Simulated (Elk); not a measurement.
## Density of states of Hg

```
Hg
1.0
     2.28515    1.31933    1.74223
    -2.28515    1.31933    1.74223
     0.00000   -2.63867    1.74223
Hg
1
Direct
  0.00000 0.00000 0.00000
```

Structure from Materials Project entry mp-982872 (possibly hypothetical), not relaxed further.

No spin–orbit coupling, which matters for the heavy atoms here.

Theory: Elk 11.2.3 with local patches, DFT, PBE, all-electron APW+lo, Dirac cores, scalar-relativistic bands.

Numerical set-up: a Γ-centred 10×10×10 k mesh, Fermi–Dirac smearing of 0.0272 eV, R·Kmax = 8 on the mean sphere radius, lmax = 10, no spin polarisation; no run of a second program bears this one out, and levels, gaps and moments can depend on Elk's basis and start.

(1) Where is the centre of the filled Hg d states between -15 eV and the top of the filled states?

(2) Tabulate the density of states.

## Answers

(1) -6.36 eV from the Fermi level.

(2) States per eV and cell, averaged over 0.4 eV, from -5.9 to 3.9 eV, with energies (bin centres) from the Fermi level; empty bins are left out. The partial columns, the largest 4 alone, are parts inside the muffin-tin spheres by angular momentum, or the part between the spheres (interstitial), summed over atoms of an element.
| E (eV) | total | Hg d | interstitial | Hg s | Hg p |
| --- | --- | --- | --- | --- | --- |
| -5.8 | 3.99 | 3.75 | 0.15 | 0.06 | 0.02 |
| -5.4 | 1.00 | 0.81 | 0.09 | 0.09 | 0.01 |
| -5.0 | 0.29 | 0.08 | 0.09 | 0.11 | 0.01 |
| -4.7 | 0.27 | 0.05 | 0.09 | 0.12 | 0.02 |
| -4.3 | 0.30 | 0.05 | 0.10 | 0.13 | 0.02 |
| -3.9 | 0.34 | 0.05 | 0.11 | 0.15 | 0.02 |
| -3.5 | 0.41 | 0.06 | 0.13 | 0.19 | 0.03 |
| -3.1 | 0.47 | 0.07 | 0.14 | 0.22 | 0.03 |
| -2.7 | 0.46 | 0.06 | 0.14 | 0.23 | 0.03 |
| -2.3 | 0.39 | 0.04 | 0.12 | 0.20 | 0.03 |
| -2.0 | 0.34 | 0.03 | 0.10 | 0.17 | 0.03 |
| -1.6 | 0.30 | 0.02 | 0.09 | 0.16 | 0.03 |
| -1.2 | 0.26 | 0.02 | 0.08 | 0.14 | 0.03 |
| -0.8 | 0.25 | 0.01 | 0.08 | 0.12 | 0.03 |
| -0.4 | 0.25 | 0.01 | 0.09 | 0.10 | 0.04 |
| 0.0 | 0.26 | 0.01 | 0.11 | 0.07 | 0.06 |
| 0.4 | 0.28 | 0.01 | 0.14 | 0.05 | 0.08 |
| 0.7 | 0.32 | 0.02 | 0.16 | 0.04 | 0.10 |
| 1.1 | 0.39 | 0.02 | 0.20 | 0.04 | 0.13 |
| 1.5 | 0.50 | 0.02 | 0.26 | 0.03 | 0.18 |
| 1.9 | 0.54 | 0.03 | 0.28 | 0.03 | 0.20 |
| 2.3 | 0.53 | 0.03 | 0.27 | 0.03 | 0.20 |
| 2.7 | 0.53 | 0.03 | 0.27 | 0.03 | 0.20 |
| 3.1 | 0.56 | 0.03 | 0.28 | 0.04 | 0.21 |
| 3.4 | 0.56 | 0.03 | 0.27 | 0.04 | 0.21 |
| 3.8 | 0.54 | 0.03 | 0.26 | 0.04 | 0.20 |

Cost: the Elk run behind this took 43 s of wall time on one thread (processor not recorded).
